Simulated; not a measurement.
# LaNiC2 (Amm2): a series of runs, part 2 of 3

The steps go on from the part before.

## (4) Single point, PBE, collinear spin, ferromagnetic start

The input, input.yaml:

```yaml
crystal:
  lattice:
    - [3.99680262, 0.0, 0.0]
    - [0.0, 2.26940313, 3.0597332]
    - [0.0, -2.26940313, 3.0597332]
  atoms:
    - { symbol: La, position: [0.0, 0.00053969, 0.00053969] }
    - { symbol: Ni, position: [0.5, 0.61157844, 0.61157844], spin: 1.0 }
    - { symbol: C, position: [0.5, 0.15180245, 0.45107842] }
    - { symbol: C, position: [0.5, 0.45107842, 0.15180245] }
hamiltonian:
  xc: pbe
  pseudopotentials: { kind: paw }
magnetization:
  spin_polarized: true
kpoints:
  mp_grid: { grid: [7, 7, 7] }
scf:
  occupations: { method: gaussian, width: 0.013 }
output:
  forces: true
  stress: true
  eigenvalues: true
```

Potentials or basis: built-in PAW.

The run is started by

```console
$ dft run input.yaml --threads 2 --pin off --max-ram 5632MiB --backend cpu --events-out ev --progress --plain --runs-dir out
```

Output:

```text
Warning: RAYON_NUM_THREADS=2 ignored (pool sized by the plan → 2); use --threads N
Engine: dft, x86_64-unknown-linux-gnu
Pseudopotentials: kind: paw
Pseudopotential: La, paw, valence charge 11, recommended cutoff 420 eV (normal), La.paw
Pseudopotential: Ni, paw, valence charge 18, recommended cutoff 420 eV (normal), Ni.paw
Pseudopotential: C, paw, valence charge 4, recommended cutoff 420 eV (normal), C.paw
Functional definition: PBE
  parameter kappa = 0.804
  parameter beta = 0.06672455060314922
  exchange = pbe_x(kappa = kappa, mu = beta*pi^2/3)
  correlation = pbe_c(beta = beta)
Crystal: 4 atoms, lattice volume = 55.506 Å³
Basis set: ecut = 420 eV, 1109 PW (Γ), exchange–correlation on 54×54×54 points (8 copies of the dense FFT grid, shifted against one another)
Bands: 23, of which v1, the nominal top of the filled ones, is band 19 counted from 1 (18 counted from 0)
Symmetry: 4 space group operations
Space group: Amm2 (ITA 38), of the structure as read, at distance tolerance 3.8e-5 Å
Magnetic group: BNS 38.187 (UNI 285), of the structure as read, at distance tolerance 3.8e-5 Å
k-points: 64 of 343 (time reversal used)
Non-local potential: La, projectors of the file, l = 0: 3, l = 1: 2, l = 2: 2, l = 3: 3
Non-local potential: Ni, projectors of the file, l = 0: 3, l = 1: 2, l = 2: 3, l = 3: 1
Non-local potential: C, projectors of the file, l = 0: 2, l = 1: 2, l = 2: 1
PAW form: soft (Blöchl's): semilocal exchange-correlation on the pseudo side does not see the compensation charge
PAW one-centre angular grid: La, 590 points (default); XC on 64 Gauss nodes
PAW one-centre angular grid: Ni, 590 points (default); XC on 64 Gauss nodes
PAW one-centre angular grid: C, 110 points (default); XC on 64 Gauss nodes
Initial density: superposition of atomic densities (chi_scale 0.1, normalization cell, long waves kept (reshape's long-wave potential 0.00 eV rms))
Starting moments: Σ|m| = 1 μB on 1 of 4 sites
Initial wavefunctions: pseudopotential atomic-orbital guess
Functional: x = pbe(κ = 0.804, μ = 0.2195149727645171), c = pbe(β = 0.06672455060314922)
SCF iter   1: F=—  HF=-12594.778714 eV  |F-HF|=—  |Δ(HF+E_count)|=         —  Δρ=1.20e-1 (↑1.20e-1 ↓4.96e-2)  dr2=1.23e1  dr2_m=7.84e-1  M=0.282 μB ∫|m|=0.438 μB  β_m=0.30  ethr=3.10e-3  ⟨swp⟩=4.7  Hψ=11104  notcnv=0
Mixer restart at iter 1: flushing history
preconditioner: auto → Kerker (q_TF=auto, 2.550 Å⁻¹)  [metal: Δε(μ)=0.004 eV  Ē_g=8.852 eV  σ=0.013 eV  W_gap=0.19  n_scr=16 (ndim 8)  ℏωp=25.9 eV  f_vac=0.000  D(μ)=3.32/eV (n_scr^D=28)]
spin=Collinear: Kerker preconditioning applied to the charge; magnetization (m = ρ↑ − ρ↓) channel mixes plain (no charge-response kernel on spin).
SCF iter   2: F=—  HF=-12590.977259 eV  |F-HF|=—  |Δ(HF+E_count)|=    3.80e0  Δρ=6.75e-2 (↑2.85e-2 ↓6.75e-2)  dr2=1.15e0  dr2_m=8.37e-1  M=0.156 μB ∫|m|=0.211 μB  β_m=0.30  ethr=3.10e-3  ⟨swp⟩=3.7  Hψ=8145  notcnv=0  defer=66
preconditioner: auto → none  [insulator: Δε(μ)=0.022 eV  Ē_g=8.897 eV  σ=0.013 eV  W_gap=0.56  n_scr=16 (ndim 8)  ℏωp=25.9 eV  f_vac=0.000  D(μ)=2.19/eV (n_scr^D=20)  ε∞_Penn≈9.5]
SCF iter   3: F=—  HF=-12591.607299 eV  |F-HF|=—  |Δ(HF+E_count)|=   6.30e-1  Δρ=3.71e-2 (↑3.21e-2 ↓3.71e-2)  dr2=1.99e-1  dr2_m=5.13e-1  M=0.129 μB ∫|m|=0.183 μB  β_m=0.41  ethr=3.10e-3  ⟨swp⟩=2.3  Hψ=5719  notcnv=0  defer=62
SCF iter   4: F=—  HF=-12592.410666 eV  |F-HF|=—  |Δ(HF+E_count)|=   8.03e-1  Δρ=2.25e-2 (↑8.87e-3 ↓2.25e-2)  dr2=2.07e-1  dr2_m=1.01e-1  M=0.078 μB ∫|m|=0.102 μB  β_m=0.50  ethr=5.37e-4  ⟨swp⟩=3.2  Hψ=5847  notcnv=0  defer=62
SCF iter   5: F=—  HF=-12592.708781 eV  |F-HF|=—  |Δ(HF+E_count)|=   2.98e-1  Δρ=7.93e-3 (↑3.88e-3 ↓7.93e-3)  dr2=7.70e-2  dr2_m=3.99e-3  M=0.044 μB ∫|m|=0.053 μB  β_m=0.49  ethr=5.37e-4  ⟨swp⟩=3.1  Hψ=6279  notcnv=0  defer=58
SCF iter   6: F=—  HF=-12592.714192 eV  |F-HF|=—  |Δ(HF+E_count)|=   5.41e-3  Δρ=2.82e-3 (↑1.27e-3 ↓2.82e-3)  dr2=7.39e-3  dr2_m=5.16e-4  M=0.054 μB ∫|m|=0.058 μB  β_m=0.56  ethr=2.08e-4  ⟨swp⟩=3.0  Hψ=5103  notcnv=0  defer=57
SCF iter   7: F=—  HF=-12592.715527 eV  |F-HF|=—  |Δ(HF+E_count)|=   1.33e-3  Δρ=1.15e-3 (↑1.15e-3 ↓4.31e-4)  dr2=9.18e-4  dr2_m=7.68e-5  M=0.057 μB ∫|m|=0.059 μB  β_m=0.67  ethr=2.00e-5  ⟨swp⟩=3.0  Hψ=4975  notcnv=0  defer=57
SCF iter   8: F=—  HF=-12592.715568 eV  |F-HF|=—  |Δ(HF+E_count)|=   4.17e-5  Δρ=6.49e-4 (↑6.36e-4 ↓6.49e-4)  dr2=6.72e-4  dr2_m=4.05e-6  M=0.061 μB ∫|m|=0.062 μB  β_m=0.74  ethr=2.48e-6  ⟨swp⟩=2.0  Hψ=4404  notcnv=0  defer=57
SCF iter   9: F=—  HF=-12592.715638 eV  |F-HF|=—  |Δ(HF+E_count)|=   6.97e-5  Δρ=1.71e-4 (↑1.71e-4 ↓1.10e-4)  dr2=5.41e-6  dr2_m=7.74e-6  M=0.065 μB ∫|m|=0.065 μB  β_m=0.72  ethr=1.82e-6  ⟨swp⟩=2.0  Hψ=4303  notcnv=0  defer=57
SCF iter  10: F=—  HF=-12592.715623 eV  |F-HF|=—  |Δ(HF+E_count)|=   1.49e-5  Δρ=9.57e-5 (↑9.57e-5 ↓7.84e-5)  dr2=1.08e-5  dr2_m=8.29e-7  M=0.067 μB ∫|m|=0.067 μB  β_m=0.77  ethr=1.46e-8  ⟨swp⟩=2.0  Hψ=5352  notcnv=0  defer=57
SCF iter  11: F=—  HF=-12592.715627 eV  |F-HF|=—  |Δ(HF+E_count)|=   3.71e-6  Δρ=3.69e-5 (↑2.91e-5 ↓3.69e-5)  dr2=1.61e-7  dr2_m=5.03e-7  M=0.068 μB ∫|m|=0.069 μB  β_m=0.89  ethr=1.46e-8  ⟨swp⟩=2.0  Hψ=4147  notcnv=0  defer=57
SCF iter  12: F=—  HF=-12592.715630 eV  |F-HF|=—  |Δ(HF+E_count)|=   2.98e-6  Δρ=4.27e-5 (↑4.27e-5 ↓3.44e-5)  dr2=1.93e-6  dr2_m=7.56e-8  M=0.071 μB ∫|m|=0.072 μB  β_m=0.89  ethr=4.36e-10  ⟨swp⟩=2.9  Hψ=5670  notcnv=0  defer=57
SCF iter  13: F=—  HF=-12592.715630 eV  |F-HF|=—  |Δ(HF+E_count)|=   1.46e-7  Δρ=7.65e-6 (↑7.65e-6 ↓6.17e-6)  dr2=8.07e-8  dr2_m=9.40e-9  M=0.072 μB ∫|m|=0.073 μB  β_m=0.76  ethr=4.36e-10  ⟨swp⟩=2.6  Hψ=5465  notcnv=0  defer=57
SCF iter  14: F=—  HF=-12592.715630 eV  |F-HF|=—  |Δ(HF+E_count)|=   7.05e-9  Δρ=4.42e-6 (↑4.42e-6 ↓2.21e-6)  dr2=1.43e-8  dr2_m=1.65e-9  M=0.072 μB ∫|m|=0.073 μB  β_m=0.80  ethr=2.18e-10  ⟨swp⟩=2.0  Hψ=4739  notcnv=0  defer=57
SCF iter  15: F=—  HF=-12592.715630 eV  |F-HF|=—  |Δ(HF+E_count)|=   3.55e-9  Δρ=1.01e-6 (↑5.73e-7 ↓1.01e-6)  dr2=3.99e-10  dr2_m=2.47e-10  M=0.072 μB ∫|m|=0.073 μB  β_m=0.81  ethr=3.85e-11  ⟨swp⟩=2.0  Hψ=3940  notcnv=0  defer=57
SCF iter  16: F=-12592.715630 eV  HF=-12592.715630 eV  |F-HF|=9.09e-11  |Δ(HF+E_count)|=  7.51e-10  Δρ=4.31e-7 (↑4.31e-7 ↓2.17e-7)  dr2=1.48e-10  dr2_m=2.05e-11  M=0.072 μB ∫|m|=0.073 μB  ethr=1.08e-12  ⟨swp⟩=4.1  Hψ=10035  notcnv=0
SCF 1 converged in 16 iterations: F = -12592.715630 eV  dr2 = 1.48e-10
SCF converged after 16 iterations
Magnetization: 0.0722 μB (18.5361 up, 18.4639 down)
Absolute magnetization: 0.0731 μB (∫|ρ↑−ρ↓|, with the PAW one-centre terms)
Spin contamination: 0.0001 ħ² per cell (⟨S²⟩ above its minimum at these occupations)
Per-site moments (μB) at R_I (Å): [(0.012759681571929653, 1.1554026693572625), (0.01640865725426248, 0.8123968862961206), (0.0017081874088375382, 0.5603217040177236), (0.0017081874088377403, 0.5603217040177236)]
Free energy (F): -12592.715630 eV
Harris-Foulkes:  -12592.715630 eV  (|F-HF|=9.09e-11)
Internal energy: -12592.715347 eV  (E = F + TS)
E sigma→0 (E₀):  -12592.715488 eV
Entropy (-TS):   -0.000283 eV (-0.071 meV/atom)
Fermi energy:    13.822438 eV
--- Per-component energies (eV) ---
  E_band       = -346.550699
  E_kinetic    = 652.825110
  E_local      = -5275.694933  (includes V_loc(G=0)·N_el)
  E_nonlocal   = 783.140080
  E_hartree    = 2234.628458
  E_xc         = -321.415364
  E_vxc        = -377.582340  (∫ρ·V_xc dr)
  E_paw        = -7242.474906  (= ΣΔE_a)
  E_vpaw       = -598.495246  (= ΣTr[D̂ρ^β])
  E_aug_tail   = 0.000490  (compensation charges beyond the density's cutoff)
  E_ewald      = -3423.724282
  E_smearing   = -0.000283  (= −TS)
  E_closure    = -0.000000  (closes the sum)
  Σ components = -12592.715630   (vs F -12592.715630, Δ=0.00e0)
--- Forces (eV/Å), atoms counted from 1 ---
  atom   1  La     0.00000000     0.00000000    -0.00285883
  atom   2  Ni     0.00000000     0.00000000     0.02493489
  atom   3  C      0.00000000    -0.11246320    -0.01104069
  atom   4  C      0.00000000     0.11246320    -0.01104069
  max |Σ_I F_I| component: 5.31e-6 eV/Å
--- Stress (GPa, compression-positive) ---
        0.633591       0.000000       0.000000
        0.000000       2.589920       0.000000
        0.000000       0.000000       1.299937
  P = ⅓ Tr σ = 1.5078 GPa (15.078 kbar)
--- Band table (eV; the first three rows and the last of 128) ---
  k-point 0 ↑: bands = ["-90.0705", "-50.5816", "-50.5780", "-50.2406", "-18.7025", "-2.4626", "-2.3382", "-2.2416", "-1.4234", "5.8995", "7.5807", "8.8141", "9.9197", "10.5452", "11.1981", "11.5227", "12.0954", "12.7890", "14.1142", "14.2790", "14.6728", "15.7742", "16.1597"]
  k-point 1 ↑: bands = ["-90.0705", "-50.5817", "-50.5780", "-50.2406", "-18.6891", "-2.6616", "-2.4367", "-2.2186", "-1.1915", "5.7289", "7.6598", "9.0501", "9.6768", "10.6990", "11.2370", "11.5248", "11.7244", "12.5826", "14.1086", "14.6539", "14.7141", "15.8411", "16.1632"]
  k-point 2 ↑: bands = ["-90.0705", "-50.5817", "-50.5781", "-50.2405", "-18.6589", "-3.1464", "-2.3775", "-2.2049", "-0.8564", "5.3874", "7.9164", "9.1892", "9.3800", "10.9589", "11.0436", "11.2819", "11.5934", "12.4335", "14.0272", "14.6662", "15.2919", "15.9473", "16.1606"]
  k-point 63 ↓: bands = ["-90.0500", "-50.5662", "-50.5560", "-50.2191", "-18.5348", "-2.9551", "-2.8447", "-2.5831", "-1.1324", "5.5731", "7.2364", "8.9348", "9.3868", "10.6037", "11.1255", "11.6234", "11.7429", "12.2744", "13.7374", "15.4500", "15.9636", "16.0335", "16.0584"]
```

It took 15 s on 2 threads of Intel Xeon Platinum 8259CL at 2.50GHz (Skylake/Cascade Lake), shared host; peak memory 0.54 GiB.

Results:

* Free energy: -12592.7156 eV
* Pressure: 1.5 GPa
* Largest force: 0.113 eV/Å
* Band gap on the k mesh: none (metal or under the smearing width)
* Net moment: 0.07 μB per cell
* Absolute moment: 0.07 μB per cell

Forces on the atoms (eV/Å):
```
La   0.000  0.000 -0.003
Ni   0.000  0.000  0.025
C    0.000 -0.112 -0.011
C    0.000  0.112 -0.011
```

Levels at points of the mesh, in eV from the Fermi level:
Spin up:
| k point | band 16 | band 17 | band 18 | band 19 | band 20 | band 21 |
| --- | --- | --- | --- | --- | --- | --- |
| (0.00, 0.00, 0.00) | -2.30 | -1.73 | -1.03 | 0.29 | 0.46 | 0.85 |
Spin down:
| k point | band 16 | band 17 | band 18 | band 19 | band 20 | band 21 |
| --- | --- | --- | --- | --- | --- | --- |
| (0.00, 0.00, 0.00) | -2.28 | -1.71 | -1.02 | 0.32 | 0.47 | 0.87 |

Caveat: the starting moments weren't kept. The run has no spin-orbit coupling, so splittings on La are missing.

## (5) Single point, PBE, collinear spin, ferromagnetic start

Edit input.yaml of step 4 so:

```diff
@@ -18,3 +18,3 @@
 scf:
-  occupations: { method: gaussian, width: 0.013 }
+  occupations: { method: gaussian, width: 0.014 }
 output:
@@ -23 +23,5 @@
   eigenvalues: true
+  write_density: true
+  write_potential: true
+  elf: true
+  volumetric_format: npy
```

Potentials or basis: built-in PAW.

The run is started by

```console
$ dft run input.yaml --threads 2 --pin off --max-ram 5632MiB --backend cpu --events-out ev --progress --plain --runs-dir out
```

Output:

```text
Warning: RAYON_NUM_THREADS=2 ignored (pool sized by the plan → 2); use --threads N
[... 10 set-up lines as earlier in the session ...]
Crystal: 4 atoms, lattice volume = 55.506 Å³
Basis set: ecut = 420 eV, 1109 PW (Γ), exchange–correlation on 54×54×54 points (8 copies of the dense FFT grid, shifted against one another)
Bands: 23, of which v1, the nominal top of the filled ones, is band 19 counted from 1 (18 counted from 0)
[... 2 set-up lines as earlier in the session ...]
Magnetic group: BNS 38.187 (UNI 285), of the structure as read, at distance tolerance 3.8e-5 Å
k-points: 64 of 343 (time reversal used)
[... 5 set-up lines as earlier in the session ...]
[... 38 lines left out ...]
E sigma→0 (E₀):  -12592.715480 eV
Entropy (-TS):   -0.000347 eV (-0.087 meV/atom)
Fermi energy:    13.822517 eV
--- Per-component energies (eV) ---
  E_band       = -346.551640
  E_kinetic    = 652.825010
  E_local      = -5275.692878  (includes V_loc(G=0)·N_el)
  E_nonlocal   = 783.139015
  E_hartree    = 2234.626892
  E_xc         = -321.415522
  E_vxc        = -377.582524  (∫ρ·V_xc dr)
  E_paw        = -7242.474032  (= ΣΔE_a)
  E_vpaw       = -598.493822  (= ΣTr[D̂ρ^β])
  E_aug_tail   = 0.000490  (compensation charges beyond the density's cutoff)
  E_ewald      = -3423.724282
  E_smearing   = -0.000347  (= −TS)
  E_closure    = -0.000000  (closes the sum)
  Σ components = -12592.715653   (vs F -12592.715653, Δ=0.00e0)
--- Forces (eV/Å), atoms counted from 1 ---
  atom   1  La     0.00000000     0.00000000    -0.00310276
  atom   2  Ni     0.00000000     0.00000000     0.02556590
  atom   3  C      0.00000000    -0.11249565    -0.01123171
  atom   4  C      0.00000000     0.11249565    -0.01123171
  max |Σ_I F_I| component: 2.81e-7 eV/Å
--- Stress (GPa, compression-positive) ---
        0.635933       0.000000       0.000000
        0.000000       2.588840       0.000000
        0.000000       0.000000       1.302567
  P = ⅓ Tr σ = 1.5091 GPa (15.091 kbar)
--- Band table (eV; the first three rows and the last of 128) ---
  k-point 0 ↑: bands = ["-90.0702", "-50.5815", "-50.5775", "-50.2402", "-18.7023", "-2.4624", "-2.3380", "-2.2414", "-1.4232", "5.8997", "7.5808", "8.8142", "9.9200", "10.5458", "11.1983", "11.5231", "12.0957", "12.7892", "14.1146", "14.2792", "14.6731", "15.7744", "16.1598"]
  k-point 1 ↑: bands = ["-90.0702", "-50.5815", "-50.5776", "-50.2402", "-18.6890", "-2.6613", "-2.4366", "-2.2183", "-1.1914", "5.7291", "7.6600", "9.0502", "9.6771", "10.6995", "11.2373", "11.5253", "11.7246", "12.5829", "14.1091", "14.6542", "14.7144", "15.8413", "16.1633"]
  k-point 2 ↑: bands = ["-90.0702", "-50.5816", "-50.5777", "-50.2402", "-18.6587", "-3.1462", "-2.3773", "-2.2046", "-0.8562", "5.3876", "7.9166", "9.1895", "9.3801", "10.9592", "11.0440", "11.2822", "11.5937", "12.4338", "14.0276", "14.6665", "15.2922", "15.9474", "16.1607"]
  k-point 63 ↓: bands = ["-90.0505", "-50.5666", "-50.5564", "-50.2196", "-18.5350", "-2.9554", "-2.8449", "-2.5834", "-1.1325", "5.5729", "7.2363", "8.9345", "9.3867", "10.6033", "11.1251", "11.6232", "11.7425", "12.2739", "13.7366", "15.4497", "15.9635", "16.0334", "16.0582"]
```

v_z.tsv:

```text
# z_ang	v_es[eV]	v_tot_up[eV]	v_tot_dn[eV]
# format = dft-planar-average/11
# xc	pbe
# density_cutoff_ev	1680
# datasets	La=:simpson_from_first_knot:soft	Ni=:simpson_from_first_knot:soft	C=:simpson_from_first_knot:soft
# lattice	3.996802620	0.000000000	0.000000000
# lattice	0.000000000	2.269403130	3.059733200
# lattice	0.000000000	-2.269403130	3.059733200
# sites	4
# site	57	0.000000000	0.000000000	0.003302615
# site	28	1.998401310	0.000000000	3.742533715
# site	6	1.998401310	-0.679177823	1.844654614
# site	6	1.998401310	0.679177823	1.844654614
0.000000	2.969727e0	-9.111392e0	-9.092769e0
0.141092	1.858708e0	-1.039008e1	-1.037184e1
0.282184	8.413041e-1	-1.147473e1	-1.145722e1
0.423276	4.962328e-1	-1.176465e1	-1.174838e1
0.564368	1.243844e0	-1.081553e1	-1.080112e1
0.705460	3.128409e0	-8.591589e0	-8.579309e0
[... 19 lines left out ...]
3.527299	4.221211e0	-7.348429e0	-7.329537e0
3.668391	3.721670e0	-8.114054e0	-8.095256e0
```

Run time: 19 s. Hardware: 2 threads of Intel Xeon Platinum 8259CL at 2.50GHz (Skylake/Cascade Lake), shared host; peak memory 0.54 GiB.

Results:

```yaml
Free_energy: -12592.7157 eV
Pressure: 1.5 GPa
Largest_force: 0.113 eV/Å
Band_gap_on_the_k_mesh: none (metal or under the smearing width)
Net_moment: 0.07 μB per cell
Absolute_moment: 0.07 μB per cell
```

Forces on the atoms (eV/Å):
```
La   0.000  0.000 -0.003
Ni   0.000  0.000  0.026
C    0.000 -0.112 -0.011
C    0.000  0.112 -0.011
```

Caveat: the starting moments weren't kept.

(Part 2 of 3 ends here.)
